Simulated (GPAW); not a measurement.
# NaFeO2 (P1) in GPAW: single point with PBE

Aim: the single point of NaFeO2 with PBE.

Program: GPAW 26.7.0. These are calculated values, not measurements. Logs are shortened: lines on timing, memory, paths and dates and some standing lists are left out, and cuts for length are marked. The log counts tension as positive stress, the text compression.

### Step 1. The cell of the first run

The typed cell holds 4 atoms: a = 5.614 Å, b = 5.614 Å, c = 5.614 Å, α = 31.18°, β = 31.18°, γ = 31.18°.

The cell is a database's computed one.

### Step 2. Single point, PBE, collinear spin, ferromagnetic start (atoms moved at random, drawn with an rms of 0.05 Å)

run.py reads:

```python
from ase import Atoms
from ase.dft.bandgap import bandgap
from ase.io import write
from ase.units import GPa
from gpaw import GPAW, PW

atoms = Atoms(['Fe', 'Na', 'O', 'O'],
              cell=[[1.5090029946, 0.8712232851, 5.337054717],
                    [-1.5090029946, 0.8712232851, 5.337054717],
                    [0.0, -1.7424465703, 5.337054717]],
              scaled_positions=[[0.486086, 0.50312, 0.51078],
                                [-0.008053, 0.037087, -0.032737],
                                [0.267076, 0.215671, 0.225629],
                                [0.768132, 0.778984, 0.752837]],
              pbc=True)
atoms.set_initial_magnetic_moments([3.0, 0.0, 0.0, 0.0])

calc = GPAW(mode=PW(800),
            xc='PBE',
            kpts={'size': (10, 10, 10), 'gamma': True},
            occupations={'name': 'fermi-dirac', 'width': 0.05},
            nbands=27,
            convergence={'density': 1e-05, 'energy': 1e-05},
            maxiter=150,
            txt='gpaw.txt')
atoms.calc = calc
energy = atoms.get_potential_energy()
forces = atoms.get_forces()
stress = atoms.get_stress()
calc.write('gs.gpw')
write('result.traj', atoms)
print(f'Energy: {energy:.6f} eV')
print('Forces (eV/A):')
print(forces.round(4))
print('Stress (GPa):', (stress / GPa).round(3))
print('Moments:', calc.get_magnetic_moments().round(3))
print('Fermi level:', round(calc.get_fermi_level(), 4), 'eV')
print(f'Gap: {bandgap(calc)[0]:.4f} eV, direct: {bandgap(calc, direct=True)[0]:.4f} eV')
```

Potentials or basis: GPAW PAW data sets (gpaw-data 1.2.1), pw.

Command:

```
$ OMP_NUM_THREADS=1 python run.py
```

gpaw.txt:

```text
__  _  _
 | _ |_)|_||  |
 |__||  | ||/\| - 26.7.0

Input parameters:
  mode=PW(ecut=800.0),
  convergence={'density': 1e-05, 'energy': 1e-05},
  kpts=MonkhorstPack(size=(10, 10, 10), gamma=True),
  maxiter=150,
  nbands=27,
  occupations=Occupations(name='fermi-dirac', width=0.05),
  xc=XC(name='PBE')

Diagonalizing LCAO Hamiltonian
Converting LCAO to pw mode

       O

       Fe

        O

       Na

Atoms  # Å, Bohr magnetons
|   | symbol |         x |         y |         z |    initial magnetic moments |
|---|--------|-----------|-----------|-----------|-----------------------------|
| 0 |     Fe | -0.025704 | -0.028188 |  8.005507 | ( 0.0000,  0.0000,  3.0000) |
| 1 |     Na | -0.068116 |  0.082338 | -0.019763 | ( 0.0000,  0.0000,  0.0000) |
| 2 |      O |  0.077570 |  0.027434 |  3.780641 | ( 0.0000,  0.0000,  0.0000) |
| 3 |      O | -0.016376 |  0.036105 | 12.274975 | ( 0.0000,  0.0000,  0.0000) |

Unit cell  # Å
| periodic |         x |         y |        z |  lengths |    angles |
|----------|-----------|-----------|----------|----------|-----------|
|      yes |  1.509003 |  0.871223 | 5.337055 | 5.614292 | 31.183230 |
|      yes | -1.509003 |  0.871223 | 5.337055 | 5.614292 | 31.183230 |
|      yes |  0.000000 | -1.742447 | 5.337055 | 5.614292 | 31.183230 |

Number of symmetries: 1
Symmetry operations  # r_c * U_cc + t_c -> r_c
|   | kind |            matrix            |
|---|------|------------------------------|
| 0 |  E   |  1, 0, 0,  0, 1, 0,  0, 0, 1 |

BZ-sampling:
  Number of BZ points: 1000
  Number of IBZ points: 504

  Monkhorst-Pack size: [10, 10, 10]
  Monkhorst-Pack shift: [0.05, 0.05, 0.05]

K-points  # in reciprocal-cell coordinates
|     |                                coordinates |     weight |
|-----|--------------------------------------------|------------|
|   0 | (  0.00000000,   0.00000000,   0.00000000) | 0.00100000 |
|   1 | (  0.00000000,   0.00000000,   0.10000000) | 0.00200000 |
|   2 | (  0.00000000,   0.00000000,   0.20000000) | 0.00200000 |
|   3 | (  0.00000000,   0.00000000,   0.30000000) | 0.00200000 |
|   4 | (  0.00000000,   0.00000000,   0.40000000) | 0.00200000 |
|   5 | (  0.00000000,   0.00000000,   0.50000000) | 0.00100000 |
|   6 | (  0.00000000,   0.10000000,  -0.40000000) | 0.00200000 |
|   7 | (  0.00000000,   0.10000000,  -0.30000000) | 0.00200000 |
|   8 | (  0.00000000,   0.10000000,  -0.20000000) | 0.00200000 |
|   9 | (  0.00000000,   0.10000000,  -0.10000000) | 0.00200000 |
| ... |                                            |            |
| 503 | (  0.50000000,   0.50000000,   0.50000000) | 0.00100000 |

Plane wave coefficients: 2183
Cutoff: 800.0 eV

Spin-components: 2 (collinear spins)
Bands:           27
Projectors:      21
Spin-degeneracy: 1
Datatype:        complex128

Parallelization:
  kpt:    1
  domain: 1
  band:   1

Density:
  Valence electrons: 27.0
  Components: 2
  Grid points: [40 40 40]
  Charge: 0.0  # |e|

Potential:
  Grid points: [40 40 40]

species:
  Fe:
    name:    Iron
    Z:       26.0
    valence: 8
    core:    18
    charge:  0.0  # [|e|]
    compensation charges:
      type: gauss
      rc: 0.33  # [Å]
      lmax: 2
    cutoffs:
      filter: 2.06  # [Å]
      core: 2.67  # [Å]
    projectors
    | kind |    occ | energy [eV] | rcut [Å] |
    |------|--------|-------------|----------|
    |   4s |  2.000 |      -5.291 |    1.164 |
    |   4p |  0.000 |      -1.326 |    1.058 |
    |   3d |  6.000 |      -7.505 |    1.058 |
    |    s |        |      21.920 |    1.164 |
    |    p |        |      25.885 |    1.058 |
    |    d |        |      19.706 |    1.058 |

    Using partial waves for Fe as LCAO basis

  Na:
    name:    Sodium
    Z:       11.0
    valence: 7
    core:    4
    charge:  0.0  # [|e|]
    compensation charges:
      type: gauss
      rc: 0.37  # [Å]
      lmax: 2
    cutoffs:
      filter: 2.17  # [Å]
      core: 2.59  # [Å]
    projectors
    | kind |    occ | energy [eV] | rcut [Å] |
    |------|--------|-------------|----------|
    |   3s |  1.000 |      -2.744 |    1.201 |
    |   2p |  6.000 |     -28.672 |    1.217 |
    |   3p |  0.000 |      -0.743 |    1.217 |
    |    s |        |      24.468 |    1.201 |
    |    d |        |       0.000 |    1.238 |

    Using partial waves for Na as LCAO basis

  O:
    name:    Oxygen
    Z:       8.0
    valence: 6
    core:    2
    charge:  0.0  # [|e|]
    compensation charges:
      type: gauss
      rc: 0.21  # [Å]
      lmax: 2
    cutoffs:
      filter: 1.17  # [Å]
      core: 0.83  # [Å]
    projectors
    | kind |    occ | energy [eV] | rcut [Å] |
    |------|--------|-------------|----------|
    |   2s |  2.000 |     -23.961 |    0.688 |
    |   2p |  4.000 |      -9.029 |    0.598 |
    |    s |        |       3.251 |    0.688 |
    |    p |        |      18.182 |    0.598 |
    |    d |        |       0.000 |    0.619 |

    Using partial waves for O as LCAO basis

Reference energy: -43119.769700  # eV

eigensolver:
  PPCG
  Converge bands: occupied
  niter=2

density mixing:
  MSR1-Mixer
  Pratt-step length: 0.05
  Maximum mixing coefficient: 0.75
  Old densities: 10
  SVD Regularization: 0.005
  Good broyden scale: 1.0
  Trust region scale: 1.0
  Backstep threshold: 4.0
  History deletion threshold: 6.0
  Fourier metric: weight=20.0, sigma=0.015

occupation numbers:
  Fermi-Dirac:
    width: 0.0500  # eV

poisson solver:
  ecut: 6400.0  # eV

xc functional:
  name: PBE with 2 nearest neighbor stencil

convergence criteria:
- Maximum integral of absolute [dens]ity change: 1e-05 electrons / valence electron
- Maximum [total energy] change in last 3 cyles: 1e-05 eV / valence electron
- Maximum integral of absolute [eigenst]ate change: 4e-08 eV^2 / valence electron
maximum number of iterations: 150

SCF iterations
|iter     | |      energy | eigst |  dens |  magmom |
|---------|-|-------------|-------|-------|---------|
|iter:   1| |  -28.452988 | -0.17 |       |  +3.0068|
|iter:   2| |  -27.394678 | -2.06 | -0.70 |  +3.0982|
|iter:   3| |  -26.246725 | -1.20 | -0.76 |  +3.7488|
|iter:   4| |  -26.158358 | -1.98 | -1.12 |  +3.5830|
|iter:   5| |  -26.026549 | -2.33 | -1.10 |  +3.8812|
|iter:   6| |  -26.082441 | -2.45 | -1.45 |  +4.3891|
|iter:   7| |  -26.104743 | -3.01 | -1.78 |  +4.5973|
|iter:   8| |  -26.097714 | -3.06 | -1.86 |  +4.6939|
|iter:   9| |  -26.096030 | -4.06 | -2.08 |  +4.7621|
|iter:  10| |  -26.096073 | -4.65 | -2.47 |  +4.8090|
|iter:  11| |  -26.096121c| -5.72 | -3.13 |  +4.8216|
|iter:  12| |  -26.096165c| -6.73 | -3.64 |  +4.8255|
|iter:  13| |  -26.096164c| -7.23 | -3.83 |  +4.8237|
|iter:  14| |  -26.096166c| -7.91c| -4.79 |  +4.8237|
|iter:  15| |  -26.096167c| -8.35c| -5.16c|  +4.8237|

Converged in 15 steps
Energy contributions relative to reference atoms: (reference = -43119.769700)

Energy contributions:
  Kinetic:          35.429257
  Coulomb:         -32.119882
  Zero:              0.497596
  External:          0.000000
  Xc:              -29.895420
  Entropy:          -0.015434
  Spinorbit:         0.000000
  ----------------------------
  Free energy:     -26.103883
  Extrapolated:    -26.096167

dipole moment: (2.804114, -1.231758, 4.987843)  # |e|*Ang

Total magnetic moment: (0.000000, 0.000000, 4.823722)

Local magnetic moments
|        x |        y |        z |
|----------|----------|----------|
| 0.000000 | 0.000000 | 3.894326 |  # Fe   0
| 0.000000 | 0.000000 | 0.014705 |  # Na   1
| 0.000000 | 0.000000 | 0.250290 |  # O    2
| 0.000000 | 0.000000 | 0.252316 |  # O    3

Fermi level: 5.493
Eigenvalues  # (at kpt = [0.000, 0.000, 0.000])
| band index |      eig [eV] | occ [0-1] |      eig [eV] | occ [0-1] |
|------------|---------------|-----------|---------------|-----------|
|          0 |       -17.143 |     1.000 |       -17.121 |     1.000 |
|        ... |               |           |               |           |
|          5 |        -1.307 |     1.000 |        -0.209 |     1.000 |
|          6 |        -0.451 |     1.000 |         1.491 |     1.000 |
|          7 |        -0.369 |     1.000 |         1.643 |     1.000 |
|          8 |         1.402 |     1.000 |         3.752 |     1.000 |
|          9 |         1.423 |     1.000 |         3.799 |     1.000 |
|         10 |         2.639 |     1.000 |         3.985 |     1.000 |
[... 8 lines left out ...]
|         19 |        20.810 |     0.000 |        21.743 |     0.000 |
|         20 |        21.100 |     0.000 |        21.949 |     0.000 |
|        ... |               |           |               |           |
|         26 |        26.673 |     0.000 |        27.415 |     0.000 |

No gap
No difference between direct/indirect transitions

Forces  # eV/Ang
|        x |        y |        z |
|----------|----------|----------|
|  0.17527 |  0.24386 |  0.16671 |  # Fe   0
|  0.24518 | -0.11376 |  0.21462 |  # Na   1
| -0.36832 | -0.02735 |  0.14070 |  # O    2
| -0.05212 | -0.10275 | -0.52200 |  # O    3

Stress tensor  # eV/Ang^3
|         x |         y |         z |
|-----------|-----------|-----------|
| -0.044602 | -0.007238 |  0.000588 |
| -0.007238 | -0.042837 | -0.002384 |
|  0.000588 | -0.002384 | -0.045979 |

# Writing to gs.gpw (mode='')
```

Run time: 64 min. Hardware: 1 thread of Arm Neoverse V2, shared host; peak memory 1.6 GiB.

Results:

```yaml
Free_energy: -26.1039 eV
Pressure: 7.1 GPa
Largest_force: 0.535 eV/Å
Band_gap_on_the_k_mesh: none (metal or under the smearing width)
Net_moment: 4.82 μB per cell
Site_moments: Fe +3.89; Na +0.01; O +0.25 μB
```

Forces on the atoms (eV/Å):
```
Fe   0.175  0.244  0.167
Na   0.245 -0.114  0.215
O   -0.368 -0.027  0.141
O   -0.052 -0.103 -0.522
```

Levels at points of the mesh, in eV from the Fermi level:
Spin up:
```csv
k point,band 12,band 13,band 14,band 15,band 16,band 17,band 18,band 19,band 20,band 21
"(0.00, 0.00, 0.00)",-2.32,-2.13,-2.01,-0.12,0.10,3.00,6.80,9.00,15.32,15.61
"(0.00, 0.00, 0.50)",-3.37,-3.25,-2.87,-0.66,-0.09,8.25,8.37,9.30,10.35,12.57
"(0.00, 0.50, 0.00)",-3.47,-3.32,-2.87,-0.59,-0.24,8.32,8.56,9.33,10.09,12.42
"(0.00, 0.50, 0.50)",-3.32,-3.07,-2.96,-0.48,0.02,6.77,8.72,9.19,10.99,12.24
"(0.50, 0.00, 0.00)",-3.33,-3.26,-2.88,-0.70,0.00,8.14,8.31,9.26,10.60,12.72
"(0.50, 0.00, 0.50)",-3.34,-3.18,-2.93,-0.40,-0.23,6.82,8.80,9.41,10.92,11.87
"(0.50, 0.50, 0.00)",-3.31,-3.07,-2.93,-0.45,-0.07,6.77,8.78,9.29,10.92,12.07
"(0.50, 0.50, 0.50)",-2.59,-2.19,-2.06,-0.08,0.16,5.06,5.27,8.85,14.32,15.17
```
Spin down:
| k point | band 9 | band 10 | band 11 | band 12 | band 13 | band 14 |
| --- | --- | --- | --- | --- | --- | --- |
| (0.00, 0.00, 0.00) | -1.74 | -1.69 | -1.51 | 0.15 | 0.20 | 0.76 |
| (0.00, 0.00, 0.50) | -3.62 | -2.92 | -2.63 | 0.04 | 0.74 | 0.92 |
| (0.00, 0.50, 0.00) | -3.52 | -3.00 | -2.69 | -0.04 | 0.74 | 0.93 |
| (0.00, 0.50, 0.50) | -3.38 | -2.76 | -2.49 | -0.07 | 0.74 | 0.91 |
| (0.50, 0.00, 0.00) | -3.66 | -2.81 | -2.70 | 0.06 | 0.74 | 0.92 |
| (0.50, 0.00, 0.50) | -3.36 | -2.73 | -2.61 | -0.17 | 0.74 | 0.92 |
| (0.50, 0.50, 0.00) | -3.37 | -2.76 | -2.51 | -0.08 | 0.74 | 0.92 |
| (0.50, 0.50, 0.50) | -2.97 | -1.76 | -1.57 | 0.15 | 0.20 | 0.80 |

Caveat: a cell with one magnetic atom can't hold antiferromagnetic order, which such compounds often take; semilocal functionals often make such compounds metallic where correlation or magnetic order opens a gap, which also shifts bond lengths; the program warned that so skewed a cell can give wrong results.
